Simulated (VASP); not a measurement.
Set up this calculation in VASP 6.6.1, as an ASE script.

```yaml
Task: single point
Functional: PBE
Potentials_or_basis: VASP PAW PBE potentials, release 64 (Ta_sv_GW, C_GW)
Cutoff: 550 eV
k_mesh: 10 × 10 × 10
Occupations: gaussian, width 0.02 eV
Spin: no spin polarisation
Further_INCAR_settings: ALGO = Normal; EDIFF = 1.00e-07
```

The system is TaC.

```
CELL_PARAMETERS angstrom
0.00000 2.22300 2.22300
2.22300 0.00000 2.22300
2.22300 2.22300 0.00000
ATOMIC_POSITIONS crystal
Ta 0.00000 0.00000 0.00000
C 0.50000 0.50000 0.50000
```

The input as run:

run.py

```python
from ase import Atoms
from ase.calculators.vasp import Vasp
from ase.dft.bandgap import bandgap

atoms = Atoms(
    ['Ta', 'C'],
    cell=[[0.0, 2.223, 2.223], [2.223, 0.0, 2.223], [2.223, 2.223, 0.0]],
    scaled_positions=[[0.0, 0.0, 0.0], [0.5, 0.5, 0.5]],
    pbc=True,
)
calc = Vasp(
    directory='calc',
    xc='pbe',
    pp='PBE',
    setups='gw',
    prec='Accurate',
    encut=550,
    ediff=1e-07,
    ismear=0,
    sigma=0.02,
    lreal=False,
    lasph=True,
    nelm=80,
    algo='Normal',
    isif=2,
    lwave=False,
    lcharg=True,
    lelf=True,
    lvhar=True,
    kpts=[10, 10, 10],
    gamma=True,
)
atoms.calc = calc

print('energy (eV):', atoms.get_potential_energy())
print('free energy (eV):', atoms.get_potential_energy(force_consistent=True))
print('forces (eV/A):')
print(atoms.get_forces())
print('stress (eV/A^3, Voigt):', atoms.get_stress())
print('Fermi level (eV):', calc.get_fermi_level())
gap, top, bottom = bandgap(calc)
print('band gap (eV):', gap, 'from (spin, k, band)', top, 'to', bottom)
```

Potentials or basis: VASP PAW PBE potentials, release 64 (Ta_sv_GW, C_GW).

Run with:

```sh
$ python run.py
```

It gave:

The pressure is 6.4 GPa and the band gap on the k mesh is none (metal or under the smearing width).

Run time: 40 s on 1 thread of AMD EPYC 7571, with other jobs on the host, peak memory 0.12 GiB.
